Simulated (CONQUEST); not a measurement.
SnS:

```
Sn S
1.0
     3.98700    0.00000    0.00000
     0.00000    4.33400    0.00000
     0.00000    0.00000   11.20000
Sn S
4 4
Direct
  0.75000 0.88020 0.88060
  0.25000 0.38020 0.61940
  0.75000 0.61980 0.38060
  0.25000 0.11980 0.11940
  0.75000 0.52070 0.14920
  0.25000 0.02070 0.35080
  0.75000 0.97930 0.64920
  0.25000 0.47930 0.85080
```

| Property | Result |
| --- | --- |
| Program | CONQUEST 1.3 |
| Task | single point |
| Functional | PBE |
| Potentials or basis | PseudoDojo NC PBE, DZ, grid cutoff 120 Ha |
| k mesh | 7 × 6 × 3 |
| Occupations | fermi-dirac, width 0.05 eV |
| Spin | no spin polarisation |

On this cell: pressure 6.5 GPa; largest force 1.005 eV/Å; band gap on the k mesh 1.03 eV, indirect (least direct gap 1.12 eV).

The same run follows on a disturbed copy (atoms moved at random, drawn with an rms of 0.05 Å):

```
Sn S
1.0
     3.98700    0.00000    0.00000
     0.00000    4.33400    0.00000
     0.00000    0.00000   11.20000
Sn S
4 4
Direct
  0.75044 0.87357 0.87733
  0.25581 0.37851 0.61899
  0.74607 0.62687 0.38143
  0.25227 0.11504 0.11992
  0.74190 0.52677 0.15252
  0.24503 0.01606 0.34550
  0.73995 0.96751 0.64773
  0.26062 0.48079 0.85623
```

Q: What does the disturbed cell give?

A: The energy moves by +13.4 meV/atom; pressure 6.9 GPa; largest force 1.419 eV/Å; band gap on the k mesh 0.95 eV, indirect (least direct gap 1.12 eV).

Forces on the atoms (eV/Å):
```
Sn   0.198  0.680  1.229
Sn  -0.235  0.288 -0.623
Sn   0.027 -0.582  0.966
Sn  -0.143 -0.157 -1.378
S    0.161  0.194 -0.563
S   -0.015  0.588  0.967
S    0.274 -0.238 -0.564
S   -0.277 -0.774 -0.019
```

Stress tensor (GPa, compression positive):
```
 7.03  0.21  0.00
 0.21  5.50 -0.23
 0.00 -0.23  8.05
```

Caveats: the atomic basis is small; spin-orbit coupling is left out, which moves the levels of the heavy elements; an odd mesh through Γ misses points on the zone boundary, where band edges often lie; the basis of atomic orbitals isn't converged, which shifts pressures, moduli and gaps; forces of over 1 eV/Å show positions far from the minimum, so gaps and moduli don't describe the material at rest (some runs).

Time and hardware: of two timed runs behind this (PBE single point), the shorter took 32 s of wall time and the longer 40 s, on one thread of Intel Xeon 6975P-C (Granite Rapids). Launch command: `Conquest`. The hosts were shared, so the times are rough.
